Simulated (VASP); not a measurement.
Runs of VASP 6.6.1 on Ti2O. Symmetry: P-3m1, No. 164, trigonal system. The conventional cell has a = 2.919 Å, b = 2.919 Å, c = 4.713 Å, α = 90.00°, β = 90.00°, γ = 120.00°. Ti (site symmetry 3m) has 3 O at 2.14 Å as nearest neighbours. O (site symmetry -3m) has 6 Ti at 2.14 Å as nearest neighbours. 

```csv
level,potentials or basis,cutoff (eV),smearing,further INCAR settings,gap on the mesh (eV),pressure (GPa),largest force (eV/Å)
RPBE,"VASP PAW PBE potentials, release 64 (Ti, O)",500,gaussian 0.05 eV,ALGO = Fast; EDIFF = 1e-06; NBANDS = 14,none,(a),0.69
RPBE,"VASP PAW PBE potentials, release 64 (Ti, O)",500,gaussian 0.05 eV,ALGO = Fast; EDIFF = 1.00e-06,none,15.2,0.69
PBEsol,"VASP PAW PBE potentials, release 64 (Ti_sv, O)",520,gaussian 0.02 eV,ALGO = Fast; EDIFF = 1e-06; NBANDS = 22,none,4.9,1.25
PBEsol,"VASP PAW PBE potentials, release 64 (Ti_sv, O)",520,gaussian 0.02 eV,ALGO = Normal; EDIFF = 1.00e-07,none,4.7,1.25
```

Alike in all rows: task single point; no spin polarisation; cell as given; k mesh 10 × 10 × 6.

Q: Estimate the missing entries.

A: (a) 15.1.

Caveats: semilocal functionals often make such compounds metallic where correlation or magnetic order opens a gap, which also shifts bond lengths; so large a pressure means that the cell lies far from this level's equilibrium, or that cutoff or potentials fall short (some runs); the potentials were made for another functional, which shifts forces and pressure (some runs); the PAW data sets were made with another functional, which shifts forces and pressure a little (some runs).

A gap of «none» marks a metal or a gap under the smearing width.

The runs don't all hold the same shells in valence.

Runs at the PBE level aren't shown here.

Wall-clock times with 3 atoms in the input: RPBE single point (2 runs), 22 s each; PBEsol single point (2 runs), 43 s to 2 min each. They ran on one MPI rank of Intel Xeon Platinum 8559C (Emerald Rapids). Launch command of the longest: `mpirun -np 1 vasp_std > vasp.out`. The times give a sense of scale, and aren't a controlled comparison. The hosts were shared with other jobs.
